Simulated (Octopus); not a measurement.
# In2Pt (Damiaoite): equation of state with PBEsol

In2Pt (Damiaoite):

```
CELL_PARAMETERS angstrom
0.00000 3.18200 3.18200
3.18200 0.00000 3.18200
3.18200 3.18200 0.00000
ATOMIC_POSITIONS crystal
Pt 0.00000 0.00000 0.00000
In 0.75000 0.75000 0.75000
In 0.25000 0.25000 0.25000
```

- Program: Octopus 16.4
- Task: equation of state
- Functional: PBEsol
- Potentials or basis: pseudodojo_pbesol (PseudoDojo 0.4, PBEsol)
- k mesh: 7 × 7 × 7
- Occupations: fermi-dirac, width 0.05 eV
- Spin: no spin polarisation
- Eigensolver: chebyshev_filter
- Volume scales: [0.94, 0.96, 0.98, 1.0, 1.02, 1.04, 1.06]
- k-point symmetries used: yes
- ConvRelDens: 3e-07
- ExtraStates: 9
- DerivativesOrder: 8

```yaml
Equilibrium_volume: 21.47 Å³/atom
Bulk_modulus: 119 GPa
Pressure_derivative_of_the_bulk_modulus: "5.7 (rough: it moves with the points fitted)"
```

Energy against volume, from the lowest point:
```
volume (Å³/atom)  energy (meV/atom)
          20.190              32.07
          20.620              13.65
          21.049               2.88
          21.479               0.00
          21.908               3.36
          22.338              11.84
          22.767              25.60
```

All runs of the series together: 42 min on 1 thread of Intel(R) Xeon(R) 6975P-C (Granite Rapids), on a shared host.

Caveat: the number of grid points is fixed, so the spacing changes with the cell, which shifts volumes and moduli. Spin-orbit coupling is left out, which matters for the levels of Pt.
